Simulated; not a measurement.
Formation energy of LuRu3B2

The computed numbers are results of r²SCAN, scalar-relativistic (no spin polarisation) in a plane-wave PAW code at 500 eV, Γ-centred 6×6×10 mesh, 0.05 eV Gaussian smearing; PAW files: the program's generated set soft_2.

The chain of runs began from a cell as deposited in COD, expanded in volume.

It takes space group P6/mmm (No. 191, hexagonal). Conventional cell: a = 5.440 Å, b = 5.440 Å, c = 3.008 Å, α = 90.00°, β = 90.00°, γ = 120.00°. Lu (site symmetry 6/mmm) has 2 Lu at 3.01 Å and 12 Ru at 3.11 Å and 6 B at 3.14 Å as nearest neighbours. Around B (site symmetry -6m2) lie 6 Ru at 2.17 Å. Ru (site symmetry mmm) has 4 B at 2.17 Å as nearest neighbours. (Shells end 15 % past the nearest neighbour.)

The elements were computed in their standard states with the same datasets, cutoff and functional. Absolute energies hang on the potentials; compare differences alone.

Energy of the relaxed cell (6 atoms, smearing extrapolated to zero): -32731.969 eV. Elements, in eV/atom: Lu -14743.697, B -156.554, Ru -5890.705.

Question: What is the formation energy?

Answer: [-32731.969 − (1 × -14743.697 + 2 × -156.554 + 3 × -5890.705)] / 6 = -0.51 eV/atom, or -49 kJ per mole of atoms.

The value is for 0 K, without zero-point energy. A negative value shows stability against the elements alone, not against other compounds or structures.

The calculation's cell holds 79 valence electrons, an odd number. Without magnetic order each band takes two, so one stays part-filled and the crystal must be a metal. (Only strong correlation, outside this picture, could make a Mott insulator of it.)

These numbers lack spin–orbit coupling. Spin polarisation wasn't tried.

The r2SCAN single point behind this (6 atoms in its input) took 43 s (wall time) on 4 threads of Intel Xeon Platinum 8259CL (Skylake/Cascade Lake), with a peak memory of 0.95 GiB. Launch command: `dft run input.yaml --threads 4 --pin off --max-ram 8192MiB --backend cpu --events-out ev --progress --plain --runs-dir out`. The host was shared, and the program was a development build.
